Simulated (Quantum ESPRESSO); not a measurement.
# CSO (Cm) in Quantum ESPRESSO: notebook, part 2 of 2

Quantum ESPRESSO 7.5. Earlier steps stand in the parts before.

**4. Single point, r2SCAN, 25.01 Å³/atom**

Input file pw.in:

```
&CONTROL
  calculation = 'scf'
  prefix = 'pwscf'
  outdir = './tmp'
  pseudo_dir = './pseudo'
  tprnfor = .true.
  tstress = .true.
  disk_io = 'nowf'
/
&SYSTEM
  ibrav = 0
  nat = 3
  ntyp = 3
  ecutwfc = 88
  nbnd = 14
  input_dft = 'r2scan'
  occupations = 'smearing'
  smearing = 'fd'
  degauss = 0.00367493
  nosym = .true.
  nr1 = 60
  nr2 = 60
  nr3 = 60
/
&ELECTRONS
  conv_thr = 1d-08
  electron_maxstep = 120
  mixing_beta = 0.5
/
ATOMIC_SPECIES
S     32.0600 S_ONCV_PBE-1.2.upf
O     15.9990 O_ONCV_PBE-1.2.upf
C     12.0110 C_ONCV_PBE-1.2.upf
CELL_PARAMETERS angstrom
   2.5655668804   -3.5788298409    0.0000000000
   2.5655668804    3.5788298409    0.0000000000
  -0.9184075116    0.0000000000    4.0856482600
ATOMIC_POSITIONS crystal
S      0.3116820000    0.3116820000    0.9985050000
O      0.7837420000    0.7837420000    0.4364290000
C      0.5803870000    0.5803870000    0.2483450000
K_POINTS automatic
4 4 4 0 0 0
```

The run is started by

```console
$ OMP_NUM_THREADS=1 mpirun -n 2 pw.x -nk 2 -in pw.in > pw.out
```

Wall time 1.9 min (2 MPI ranks of Arm Neoverse V2, shared host); peak memory 0.36 GiB.

The run converged. Its results:

- Free energy: -867.4685 eV
- Pressure: 0.8 GPa
- Largest force: 1.262 eV/Å
- Band gap on the k mesh: 5.52 eV, indirect (least direct gap 5.63 eV)

Caveat: the potentials were made for another functional, which shifts forces and pressure.

**5. Single point, r2SCAN, 25.53 Å³/atom**

pw.in: that of step 4 with these lines changed.

```diff
@@ -34,5 +34,5 @@
 CELL_PARAMETERS angstrom
-   2.5655668804   -3.5788298409    0.0000000000
-   2.5655668804    3.5788298409    0.0000000000
-  -0.9184075116    0.0000000000    4.0856482600
+   2.5832610043   -3.6035122060    0.0000000000
+   2.5832610043    3.6035122060    0.0000000000
+  -0.9247415567    0.0000000000    4.1138260349
 ATOMIC_POSITIONS crystal
```

The run is started by

```console
$ OMP_NUM_THREADS=1 mpirun -n 2 pw.x -nk 2 -in pw.in > pw.out
```

Wall time 1.9 min (2 MPI ranks of Arm Neoverse V2, shared host); peak memory 0.36 GiB.

It converged, with:

```
Free energy            : -867.4702 eV
Pressure               : -0.5 GPa
Largest force          : 1.476 eV/Å
Band gap on the k mesh : 5.46 eV, indirect (least direct gap 5.57 eV)
```

Caveat: the potentials were made for another functional, which shifts forces and pressure.

**6. Single point, r2SCAN, 26.05 Å³/atom**

pw.in: that of step 5 with these lines changed.

```diff
@@ -34,5 +34,5 @@
 CELL_PARAMETERS angstrom
-   2.5832610043   -3.6035122060    0.0000000000
-   2.5832610043    3.6035122060    0.0000000000
-  -0.9247415567    0.0000000000    4.1138260349
+   2.6007160000   -3.6278610000    0.0000000000
+   2.6007160000    3.6278610000    0.0000000000
+  -0.9309900000    0.0000000000    4.1416230000
 ATOMIC_POSITIONS crystal
```

Potentials or basis: SG15 PBE 1.2.

The run is started by

```console
$ OMP_NUM_THREADS=1 mpirun -n 2 pw.x -nk 2 -in pw.in > pw.out
```

It took 1.9 min on 2 MPI ranks of Arm Neoverse V2, shared host; peak memory 0.36 GiB.

Results (log left out):

```yaml
Free_energy: -867.4593 eV
Pressure: -1.7 GPa
Largest_force: 1.782 eV/Å
Band_gap_on_the_k_mesh: 5.41 eV, indirect (least direct gap 5.50 eV)
```

Caveat: the potentials were made for another functional, which shifts forces and pressure.

**7. Single point, r2SCAN, 26.57 Å³/atom**

pw.in: that of step 6 with these lines changed.

```diff
@@ -34,5 +34,5 @@
 CELL_PARAMETERS angstrom
-   2.6007160000   -3.6278610000    0.0000000000
-   2.6007160000    3.6278610000    0.0000000000
-  -0.9309900000    0.0000000000    4.1416230000
+   2.6179397867   -3.6518872697    0.0000000000
+   2.6179397867    3.6518872697    0.0000000000
+  -0.9371556764    0.0000000000    4.1690517662
 ATOMIC_POSITIONS crystal
```

The run is started by

```console
$ OMP_NUM_THREADS=1 mpirun -n 2 pw.x -nk 2 -in pw.in > pw.out
```

It took 1.9 min on 2 MPI ranks of Arm Neoverse V2, shared host; peak memory 0.36 GiB.

The run converged. Its results:

```yaml
Free_energy: -867.4370 eV
Pressure: -2.9 GPa
Largest_force: 2.485 eV/Å
Band_gap_on_the_k_mesh: 5.35 eV, indirect (least direct gap 5.44 eV)
```

Caveat: the potentials were made for another functional, which shifts forces and pressure.

**8. Single point, r2SCAN, 27.09 Å³/atom**

pw.in: that of step 7 with these lines changed.

```diff
@@ -34,5 +34,5 @@
 CELL_PARAMETERS angstrom
-   2.6179397867   -3.6518872697    0.0000000000
-   2.6179397867    3.6518872697    0.0000000000
-  -0.9371556764    0.0000000000    4.1690517662
+   2.6349398721   -3.6756014879    0.0000000000
+   2.6349398721    3.6756014879    0.0000000000
+  -0.9432412734    0.0000000000    4.1961242895
 ATOMIC_POSITIONS crystal
```

The run is started by

```console
$ OMP_NUM_THREADS=1 mpirun -n 2 pw.x -nk 2 -in pw.in > pw.out
```

Run time: 2.1 min. Hardware: 2 MPI ranks of Arm Neoverse V2, shared host; peak memory 0.36 GiB.

It converged, with:

```yaml
Free_energy: -867.4043 eV
Pressure: -3.9 GPa
Largest_force: 3.142 eV/Å
Band_gap_on_the_k_mesh: 5.29 eV, indirect (least direct gap 5.38 eV)
```

Caveat: the potentials were made for another functional, which shifts forces and pressure.

**9. Single point, r2SCAN, 27.61 Å³/atom**

pw.in: that of step 8 with these lines changed.

```diff
@@ -34,5 +34,5 @@
 CELL_PARAMETERS angstrom
-   2.6349398721   -3.6756014879    0.0000000000
-   2.6349398721    3.6756014879    0.0000000000
-  -0.9432412734    0.0000000000    4.1961242895
+   2.6517233811   -3.6990135936    0.0000000000
+   2.6517233811    3.6990135936    0.0000000000
+  -0.9492493415    0.0000000000    4.2228519164
 ATOMIC_POSITIONS crystal
```

Potentials or basis: SG15 PBE 1.2.

The run is started by

```console
$ OMP_NUM_THREADS=1 mpirun -n 2 pw.x -nk 2 -in pw.in > pw.out
```

It took 2.1 min on 2 MPI ranks of Arm Neoverse V2, shared host; peak memory 0.36 GiB.

It converged, with:

```yaml
Free_energy: -867.3623 eV
Pressure: -4.8 GPa
Largest_force: 3.756 eV/Å
Band_gap_on_the_k_mesh: 5.24 eV, indirect (least direct gap 5.32 eV)
```

Caveat: the potentials were made for another functional, which shifts forces and pressure.

**10. Equation of state, r2SCAN**

This step only gathers the single runs of the series.

What came out:

| Property | Result |
| --- | --- |
| Equilibrium volume | 25.33 Å³/atom |
| Bulk modulus at fixed shape and positions | 65 GPa |
| Pressure derivative of the bulk modulus | 3.9 |

Energy against volume, from the lowest point:
```tsv
volume (Å³/atom)	energy (meV/atom)
24.488	5.78
25.009	0.57
25.530	0.00
26.051	3.64
26.572	11.08
27.093	21.97
27.614	35.97
```

Caveat: the k mesh is coarse (spacing up to 0.38 Å⁻¹), so the values aren't converged; the potentials were made for another functional, which shifts forces and pressure; the cell was scaled at fixed shape and fractional positions, which overstates the stiffness of a crystal with free parameters, most of all of layers and chains.
